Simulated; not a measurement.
# LaS: convergence with wavefunction cutoff

Aim: find how far wavefunction cutoff must go before the results for LaS settle, at PBEsol. This setting moves, with any that are tied to it; all else stays.

Everything below comes from runs of the program. Logs are shortened: lines on timing, memory, paths and dates and some standing lists are left out, and cuts for length are marked.

### Step 1. The slab as given

The cell holds a slab with vacuum, 4 atoms: a = 4.076 Å, b = 4.076 Å, c = 10.600 Å, α = 90.00°, β = 90.00°, γ = 90.00°.

### Step 2. With wavefunction cutoff 200 eV

input.yaml

```yaml
crystal:
  lattice:
    - [4.075504, 0.0, 0.0]
    - [0.0, 4.075504, 0.0]
    - [0.0, 0.0, 10.60026]
  atoms:
    - { symbol: La, position: [0.5, 0.0, 0.378409] }
    - { symbol: La, position: [0.0, 0.5, 0.621591] }
    - { symbol: S, position: [0.0, 0.5, 0.345438] }
    - { symbol: S, position: [0.5, 0.0, 0.654562] }
hamiltonian:
  xc: pbesol
  pseudopotentials: { kind: paw }
kpoints:
  mp_grid: { grid: [6, 6, 2] }
scf:
  occupations: { method: methfessel_paxton, width: 0.1 }
output:
  forces: true
  stress: true
  eigenvalues: true
basis:
  ecutwfc: "200 eV"
```

Potentials or basis: built-in PAW.

On the command line:

```console
$ dft run input.yaml --threads 2 --pin off --max-ram 5632MiB --backend cpu --events-out ev --progress --plain --runs-dir out
```

Run time: 1 s. Hardware: 2 threads of Arm Neoverse V2, shared host; peak memory 0.33 GiB.

What came out:

* Free energy: -14097.2786 eV
* Largest force: 0.143 eV/Å
* Band gap on the k mesh: none (metal or under the smearing width)

### Step 3. With wavefunction cutoff 250 eV

input.yaml: that of step 2 with these lines changed.

```diff
@@ -22,2 +22,2 @@
 basis:
-  ecutwfc: "200 eV"
+  ecutwfc: "250 eV"
```

Potentials or basis: built-in PAW.

On the command line:

```console
$ dft run input.yaml --threads 2 --pin off --max-ram 5632MiB --backend cpu --events-out ev --progress --plain --runs-dir out
```

Wall time 1.4 s (2 threads of Arm Neoverse V2, shared host); peak memory 0.35 GiB.

What came out:

```yaml
Free_energy: -14099.2747 eV
Largest_force: 0.180 eV/Å
Band_gap_on_the_k_mesh: none (metal or under the smearing width)
```

### Step 4. With wavefunction cutoff 300 eV

input.yaml: that of step 3 with these lines changed.

```diff
@@ -22,2 +22,2 @@
 basis:
-  ecutwfc: "250 eV"
+  ecutwfc: "300 eV"
```

On the command line:

```console
$ dft run input.yaml --threads 2 --pin off --max-ram 5632MiB --backend cpu --events-out ev --progress --plain --runs-dir out
```

It took 1.6 s on 2 threads of Arm Neoverse V2, shared host; peak memory 0.37 GiB.

What came out:

| Item | Value |
| --- | --- |
| Free energy | -14099.8145 eV |
| Largest force | 0.198 eV/Å |
| Band gap on the k mesh | none (metal or under the smearing width) |

### Step 5. With wavefunction cutoff 350 eV

input.yaml: that of step 4 with these lines changed.

```diff
@@ -22,2 +22,2 @@
 basis:
-  ecutwfc: "300 eV"
+  ecutwfc: "350 eV"
```

On the command line:

```console
$ dft run input.yaml --threads 2 --pin off --max-ram 5632MiB --backend cpu --events-out ev --progress --plain --runs-dir out
```

Run time: 2.2 s. Hardware: 2 threads of Arm Neoverse V2, shared host; peak memory 0.39 GiB.

What came out:

```yaml
Free_energy: -14099.9114 eV
Largest_force: 0.200 eV/Å
Band_gap_on_the_k_mesh: none (metal or under the smearing width)
```

### Step 6. With wavefunction cutoff 400 eV

input.yaml: that of step 5 with these lines changed.

```diff
@@ -22,2 +22,2 @@
 basis:
-  ecutwfc: "350 eV"
+  ecutwfc: "400 eV"
```

Potentials or basis: built-in PAW.

On the command line:

```console
$ dft run input.yaml --threads 2 --pin off --max-ram 5632MiB --backend cpu --events-out ev --progress --plain --runs-dir out
```

Wall time 2.7 s (2 threads of Arm Neoverse V2, shared host); peak memory 0.41 GiB.

It converged, with:

```yaml
Free_energy: -14099.9207 eV
Largest_force: 0.200 eV/Å
Band_gap_on_the_k_mesh: none (metal or under the smearing width)
```

### Step 7. With wavefunction cutoff 450 eV

input.yaml: that of step 6 with these lines changed.

```diff
@@ -22,2 +22,2 @@
 basis:
-  ecutwfc: "400 eV"
+  ecutwfc: "450 eV"
```

On the command line:

```console
$ dft run input.yaml --threads 2 --pin off --max-ram 5632MiB --backend cpu --events-out ev --progress --plain --runs-dir out
```

Run time: 2.8 s. Hardware: 2 threads of Arm Neoverse V2, shared host; peak memory 0.44 GiB.

Results (log left out):

* Free energy: -14099.9212 eV
* Largest force: 0.200 eV/Å
* Band gap on the k mesh: none (metal or under the smearing width)

### Step 8. With wavefunction cutoff 500 eV

input.yaml: that of step 7 with these lines changed.

```diff
@@ -22,2 +22,2 @@
 basis:
-  ecutwfc: "450 eV"
+  ecutwfc: "500 eV"
```

On the command line:

```console
$ dft run input.yaml --threads 2 --pin off --max-ram 5632MiB --backend cpu --events-out ev --progress --plain --runs-dir out
```

Run time: 3.1 s. Hardware: 2 threads of Arm Neoverse V2, shared host; peak memory 0.47 GiB.

It converged, with:

| Property | Result |
| --- | --- |
| Free energy | -14099.9217 eV |
| Largest force | 0.200 eV/Å |
| Band gap on the k mesh | none (metal or under the smearing width) |

### Step 9. With wavefunction cutoff 600 eV

input.yaml: that of step 8 with these lines changed.

```diff
@@ -22,2 +22,2 @@
 basis:
-  ecutwfc: "500 eV"
+  ecutwfc: "600 eV"
```

Potentials or basis: built-in PAW.

On the command line:

```console
$ dft run input.yaml --threads 2 --pin off --max-ram 5632MiB --backend cpu --events-out ev --progress --plain --runs-dir out
```

It took 4.4 s on 2 threads of Arm Neoverse V2, shared host; peak memory 0.55 GiB.

It converged, with:

| Property | Result |
| --- | --- |
| Free energy | -14099.9221 eV |
| Largest force | 0.200 eV/Å |
| Band gap on the k mesh | none (metal or under the smearing width) |

### Step 10. With wavefunction cutoff 800 eV

input.yaml: that of step 9 with these lines changed.

```diff
@@ -22,2 +22,2 @@
 basis:
-  ecutwfc: "600 eV"
+  ecutwfc: "800 eV"
```

Potentials or basis: built-in PAW.

On the command line:

```console
$ dft run input.yaml --threads 2 --pin off --max-ram 5632MiB --backend cpu --events-out ev --progress --plain --runs-dir out
```

Output:

```text
Warning: RAYON_NUM_THREADS=2 ignored (pool sized by the plan → 2); use --threads N
Engine: dft, aarch64-unknown-linux-gnu
Pseudopotentials: kind: paw
Pseudopotential: La, paw, valence charge 11, recommended cutoff 420 eV (normal), La.paw
Pseudopotential: S, paw, valence charge 6, recommended cutoff 420 eV (normal), S.paw
Functional definition: PBEsol
  exchange = pbesol_x
  correlation = pbesol_c
Crystal: 4 atoms, lattice volume = 176.067 Å³
Basis set: ecut = 800 eV, 9061 PW (Γ), exchange–correlation on 80×80×200 points (8 copies of the dense FFT grid, shifted against one another)
Bands: 21, of which v1, the nominal top of the filled ones, is band 17 counted from 1 (16 counted from 0)
Symmetry: 16 space group operations
Space group: P4/nmm (ITA 129), of the structure as read, at distance tolerance 5.6e-5 Å
k-points: 20 of 72
Non-local potential: La, projectors of the file, l = 0: 3, l = 1: 2, l = 2: 2, l = 3: 3
Non-local potential: S, projectors of the file, l = 0: 2, l = 1: 2, l = 2: 2
PAW form: soft (Blöchl's): semilocal exchange-correlation on the pseudo side does not see the compensation charge
PAW frozen core: La, regenerated for the run's functional, and the local potential with it (the file was generated under x = pbe(κ = 0.804, μ = 0.2195149727645171), c = pbe(β = 0.06672455060314922))
PAW frozen core: S, regenerated for the run's functional, and the local potential with it (the file was generated under x = pbe(κ = 0.804, μ = 0.2195149727645171), c = pbe(β = 0.06672455060314922))
PAW one-centre angular grid: La, 590 points (default); XC on 64 Gauss nodes
PAW one-centre angular grid: S, 110 points (default); XC on 64 Gauss nodes
Initial density: superposition of atomic densities (neutral atoms: chi_scale 0, normalization atom), corrected by the library's trained network
Initial wavefunctions: pseudopotential atomic-orbital guess
Functional: x = pbesol(κ = 0.804, μ = 0.12345679012345678), c = pbesol(β = 0.046)
SCF iter   1: F=—  HF=-14099.925836 eV  |F-HF|=—  |Δ(HF+E_count)|=         —  Δρ=3.21e-3  dr2=3.20e-2  ethr=1.77e-3  ⟨swp⟩=9.2  Hψ=2592  notcnv=0
preconditioner: auto → LDOS  [insulator: Δε(μ)=0.168 eV  Ē_g=11.069 eV  σ=0.100 eV  W_gap=1.00  n_scr=26 (ndim 8)  ℏωp=15.3 eV  f_vac=0.356  D(μ)=2.11/eV (n_scr^D=4)  ε∞_Penn≈2.9  β→1.0]
SCF iter   2: F=—  HF=-14099.924536 eV  |F-HF|=—  |Δ(HF+E_count)|=   1.30e-3  S|Δr|=    0.00e0  Δρ=1.69e-3  dr2=1.05e-2  ethr=9.40e-5  ⟨swp⟩=3.0  Hψ=976  notcnv=0
SCF iter   3: F=—  HF=-14099.922684 eV  |F-HF|=—  |Δ(HF+E_count)|=   1.85e-3  S|Δr|=    0.00e0  Δρ=4.83e-4  dr2=1.43e-3  ethr=3.08e-5  ⟨swp⟩=2.1  Hψ=758  notcnv=0
SCF iter   4: F=—  HF=-14099.922443 eV  |F-HF|=—  |Δ(HF+E_count)|=   2.41e-4  S|Δr|=    0.00e0  Δρ=1.78e-4  dr2=9.95e-5  ethr=4.20e-6  ⟨swp⟩=2.3  Hψ=718  notcnv=0
SCF iter   5: F=—  HF=-14099.922318 eV  |F-HF|=—  |Δ(HF+E_count)|=   1.25e-4  S|Δr|=    0.00e0  Δρ=4.57e-5  dr2=7.12e-6  ethr=2.93e-7  ⟨swp⟩=2.0  Hψ=659  notcnv=0
SCF iter   6: F=—  HF=-14099.922318 eV  |F-HF|=—  |Δ(HF+E_count)|=   1.46e-7  S|Δr|=    0.00e0  Δρ=1.11e-5  dr2=2.13e-7  ethr=2.09e-8  ⟨swp⟩=2.1  Hψ=620  notcnv=0
SCF iter   7: F=-14099.922318 eV  HF=-14099.922318 eV  |F-HF|=5.09e-9  |Δ(HF+E_count)|=   7.70e-8  S|Δr|=    0.00e0  Δρ=2.45e-6  dr2=8.01e-9  ethr=2.94e-10  ⟨swp⟩=12.2  Hψ=2373  notcnv=0
SCF 1 converged in 7 iterations: F = -14099.922318 eV  dr2 = 8.01e-9
SCF converged after 7 iterations
Stability not checked: this state was not tested for a lower state beside it, because cold or Methfessel-Paxton smearing, or corrected tetrahedra, fill the levels in a way that the test cannot read (fill_not_monotonic; see scf.lower_state_search)
Free energy (F): -14099.922318 eV
Harris-Foulkes:  -14099.922318 eV  (|F-HF|=5.09e-9)
Internal energy: -14099.925939 eV  (E = F + TS)
E sigma→0 (E₀):  -14099.923223 eV
Entropy (-TS):   0.003621 eV (0.905 meV/atom)
Fermi energy:    5.636489 eV
Step filling:    the computed levels leave a gap of 0.1405 eV = 1.4 smearing widths at the electron count; against every level under it full and every level over it empty, smearing changes F+E_penalty+E_count by +2.866 meV and its σ→0 estimate by +1.961 meV
--- Per-component energies (eV) ---
  E_band       = -246.760739
  E_kinetic    = 599.953363
  E_local      = -3552.763612  (includes V_loc(G=0)·N_el)
  E_nonlocal   = 251.786285
  E_hartree    = 1533.064172
  E_xc         = -470.203131
  E_vxc        = -470.865733  (∫ρ·V_xc dr)
  E_paw        = -11826.705426  (= ΣΔE_a)
  E_vpaw       = -140.996824  (= ΣTr[D̂ρ^β])
  E_aug_tail   = 0.000001  (compensation charges beyond the density's cutoff)
  E_ewald      = -635.520508
  E_core_change = 0.462918  (= ΣΔE_core)
  E_smearing   = 0.003621  (= −TS)
  E_closure    = 0.000000  (closes the sum)
  Σ components = -14099.922318   (vs F -14099.922318, Δ=0.00e0)
--- Forces (eV/Å), atoms counted from 1 ---
  atom   1  La     0.00000000     0.00000000     0.12930521
  atom   2  La     0.00000000     0.00000000    -0.12930521
  atom   3  S      0.00000000     0.00000000     0.20044815
  atom   4  S      0.00000000     0.00000000    -0.20044815
  max |Σ_I F_I| component: 0.00e0 eV/Å
--- Stress (GPa, compression-positive) ---
       -1.802191       0.000000       0.000000
        0.000000      -1.802191       0.000000
        0.000000       0.000000      -0.917139
  P = ⅓ Tr σ = -1.5072 GPa (-15.072 kbar)
--- Band table (eV; the first three rows and the last of 20) ---
  k-point 0: bands = ["-27.5859", "-27.4849", "-11.6605", "-11.3018", "-11.2783", "-11.2783", "-11.0252", "-11.0252", "-7.8388", "-7.6288", "1.4610", "1.9629", "2.4202", "2.4202", "2.6831", "2.6831", "3.8801", "5.1725", "5.8500", "6.5141", "6.5141"]
  k-point 1: bands = ["-27.5859", "-27.4849", "-11.6605", "-11.3018", "-11.2783", "-11.2783", "-11.0252", "-11.0252", "-7.8386", "-7.6288", "1.4424", "1.9741", "2.4201", "2.4201", "2.6832", "2.6832", "3.8803", "5.1719", "6.3011", "6.5154", "6.5154"]
  k-point 2: bands = ["-27.5715", "-27.4837", "-11.6972", "-11.6474", "-11.2409", "-11.2043", "-11.1235", "-11.0199", "-7.5252", "-7.3943", "1.4665", "1.5387", "1.9638", "1.9888", "2.1214", "2.2357", "4.5449", "5.6963", "6.0600", "6.2666", "6.5747"]
  k-point 19: bands = ["-27.4757", "-27.4757", "-11.7362", "-11.7362", "-11.3806", "-11.3806", "-11.3585", "-11.3585", "-7.6920", "-7.6920", "2.0269", "2.0269", "2.1032", "2.1032", "2.4032", "2.4032", "4.5433", "4.5433", "6.7852", "6.7852", "7.1089"]
```

Wall time 6.5 s (2 threads of Arm Neoverse V2, shared host); peak memory 0.67 GiB.

Results:

| Property | Result |
| --- | --- |
| Free energy | -14099.9223 eV |
| Largest force | 0.200 eV/Å |
| Band gap on the k mesh | none (metal or under the smearing width) |

### Step 11. Summary

| wavefunction cutoff | energy less the tightest run, at zero smearing (meV/atom) | largest force (eV/Å) | SCF cycles | CPU time (s) | peak memory (GiB) |
| --- | --- | --- | --- | --- | --- |
| 200 eV | 660.90 | 0.143 | 7 | 1.9 | 0.33 |
| 250 eV | 161.86 | 0.180 | 7 | 2.6 | 0.35 |
| 300 eV | 26.96 | 0.198 | 7 | 3.1 | 0.37 |
| 350 eV | 2.74 | 0.200 | 7 | 4.2 | 0.39 |
| 400 eV | 0.41 | 0.200 | 7 | 5.1 | 0.41 |
| 450 eV | 0.28 | 0.200 | 7 | 5.3 | 0.44 |
| 500 eV | 0.16 | 0.200 | 7 | 6.1 | 0.47 |
| 600 eV | 0.05 | 0.200 | 7 | 8.6 | 0.55 |
| 800 eV | 0.00 | 0.200 | 7 | 13 | 0.67 |

Against the tightest run, the energy stays within 1 meV/atom from 400 eV on; the largest force stays within 0.005 eV/Å from 300 eV on. The tightest run that finished is the yardstick and may itself not be fully converged.

Caveats: the PAW data sets come from PBE, with cores solved anew for the run's functional, which leaves a small shift of forces and pressure.
